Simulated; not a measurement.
Crystal: CrCuSe2.

```xyz
4
Lattice="1.8380 1.0612 6.4567 -1.8380 1.0612 6.4567 0.0000 -2.1223 6.4567" Properties=species:S:1:pos:R:3 pbc="T T T"
Se    0.0000    0.0000    5.0556
Se    0.0000    0.0000   14.3144
Cu    0.0000    0.0000   16.5807
Cr    0.0000    0.0000    0.0000
```

Base run:

| Property | Result |
| --- | --- |
| Program | unnamed code |
| Functional | PBE |
| Potentials or basis | built-in PAW |
| Cutoff | 420 eV (not typed: the program's choice for these potentials) |
| k mesh | 9 × 9 × 9 |
| Occupations | fermi-dirac, width 0.05 eV |
| Spin | collinear spin, ferromagnetic start |
| Starting moments | [0.0, 0.0, 0.6, 3.0] μB |

Its results: band gap on the k mesh 0.15 eV, indirect (least direct gap 0.54 eV); pressure 1.8 GPa; net moment 3.00 μB per cell; site moments Se -0.03, -0.07; Cu -0.00; Cr +2.80 μB; largest force 0.794 eV/Å.

**Question.** The run is repeated on the same cell with these changes: functional from PBE to PBEsol. What comes out?

**Answer.** Band gap on the k mesh 0.10 eV, indirect (least direct gap 0.45 eV); pressure -2.7 GPa; net moment 3.00 μB per cell; site moments Se -0.03, -0.07; Cu -0.01; Cr +2.81 μB; largest force 0.807 eV/Å.

PBEsol binds more tightly than PBE, so the same cell stands under less pressure.

Caveats: the k mesh misses the band edges, so the gap on the mesh is wider than the one along the path; only a ferromagnetic start was run, and an antiferromagnetic order may lie lower in energy; the PAW data sets come from PBE, with cores solved anew for the run's functional, which leaves a small shift of forces and pressure (some runs).

Wall time of the runs with 4 atoms in the input: PBEsol band structure, 73 s; PBE band structure, 73 s. They ran on 2 threads of Intel Xeon at 2.7 GHz. Launch command: `dft run input.yaml --threads 2 --pin off --max-ram 5632MiB --backend cpu --events-out ev --progress --plain --runs-dir out`. The times give a sense of scale, and aren't a controlled comparison. The hosts were shared, so the times are rough. The program was a development build.
